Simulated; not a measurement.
SnAu: a faulty run and its cure

Intended: SnAu, PBE, plane waves and PAW. The input:

```yaml
crystal:
  lattice:
    - [4.3139984447, 0.0, 0.0]
    - [-2.1569992223, 3.736032245, 0.0]
    - [0.0, 0.0, 5.512]
  atoms:
    - { symbol: Sn, position: [0.0, 2.4907, 1.378] }
    - { symbol: Sn, position: [2.157, 1.2453, 4.134] }
    - { symbol: Au, position: [0.0, 0.0, 0.0] }
    - { symbol: Au, position: [0.0, 0.0, 2.756] }
basis:
  ecutwfc: 420
kpoints:
  mp_grid: { grid: [6, 6, 4] }
hamiltonian:
  xc: pbe
scf:
  occupations: { method: gaussian, width: 0.1 }
  max_iter: 58
output:
  forces: true
  stress: true
  eigenvalues: true
```

Command:

```bash
dft run input.yaml --threads 1 --pin off --max-ram 2560MiB --backend cpu --events-out ev --progress --plain --runs-dir out
```

Output, shortened (HF is the Harris–Foulkes energy, dr2 the density residual in eV):

```text
Pseudopotential: Sn, paw, valence charge 14, recommended cutoff 420 eV (normal)
Pseudopotential: Au, paw, valence charge 19, recommended cutoff 420 eV (normal)
Crystal: 4 atoms, lattice volume = 88.838 Å³
Basis set: ecut = 420 eV, 1753 PW (Γ), exchange–correlation on 60×60×80 points (8 copies of the dense FFT grid, shifted against one another)
Bands: 40, of which v1, the nominal top of the filled ones, is band 33 counted from 1 (32 counted from 0)
Symmetry: 1 space group operations
Space group: P1 (ITA 1), of the structure as read, at distance tolerance 4.5e-5 Å
k-points: 76 of 144 (time reversal used)
Initial density: superposition of atomic densities, corrected by the library's trained network
SCF iter   1: HF=-38337.640776 eV  Δρ=9.23e-1  dr2=8.70e2
SCF iter   2: HF=-38146.098130 eV  Δρ=3.95e-1  dr2=1.87e2
SCF iter   3: HF=-38106.171036 eV  Δρ=2.63e-1  dr2=8.31e1
SCF iter   4: HF=-38081.284471 eV  Δρ=8.93e-2  dr2=9.59e0
   ...
SCF iter  11: HF=-38078.498479 eV  Δρ=5.55e-5  dr2=3.08e-6
SCF iter  12: HF=-38078.498479 eV  Δρ=2.04e-5  dr2=5.59e-7
SCF iter  13: F=-38078.498479 eV  HF=-38078.498479 eV  Δρ=6.95e-6  dr2=5.19e-8
SCF 1 converged in 13 iterations: F = -38078.498479 eV  dr2 = 5.19e-8
SCF converged after 13 iterations
Free energy (F): -38078.498479 eV
E sigma→0 (E₀):  -38078.491979 eV
Entropy (-TS):   -0.012999 eV (-3.250 meV/atom)
Fermi energy:    15.251201 eV
--- Forces (eV/Å), atoms counted from 1 ---
  atom   1  Sn   -13.22309460     9.93890383    15.95770757
  atom   2  Sn   110.22547403   590.88838365   476.99326109
  atom   3  Au   -96.29308035  -594.92937111   -81.71724836
  atom   4  Au    -0.70934687    -5.89763945  -411.23392390
--- Stress (GPa, compression-positive) ---
       58.934021     136.440254      99.880651
      136.440288    1015.198327     835.073393
       99.880679     835.073355    1693.781733
  P = ⅓ Tr σ = 922.6380 GPa (9226.380 kbar)
```

Question: What is the cause?
A. Lattice vectors converted from bohr twice
B. A key that the program doesn't know
C. Cartesian positions typed as fractional ones
D. A Hubbard U on a shell that the atom lacks
E. A cutoff meant in rydberg typed as eV

Answer: C. The positions, taken modulo the cell, no longer form the crystal. The cure is fractional positions.

Mended input, as a difference (which also takes the mesh and iteration limit of the reference run):

```diff
 crystal:
   atoms:
-    - { symbol: Sn, position: [0.0, 2.4907, 1.378] }
-    - { symbol: Sn, position: [2.157, 1.2453, 4.134] }
+    - { symbol: Sn, position: [0.3333333333, 0.6666666667, 0.25] }
+    - { symbol: Sn, position: [0.6666666667, 0.3333333333, 0.75] }
-    - { symbol: Au, position: [0.0, 0.0, 2.756] }
+    - { symbol: Au, position: [0.0, 0.0, 0.5] }
 kpoints:
-  mp_grid: { grid: [6, 6, 4] }
+  mp_grid: { grid: [12, 12, 8] }
 scf:
-  max_iter: 58
```

The mended run converges, with a pressure of 6.63 GPa, no gap. The faulty run's energy lay 67.30 eV per atom higher.

Time of the mended run: 18 s on 1 thread of Arm Neoverse V2 (shared host), peak memory 0.49 GiB.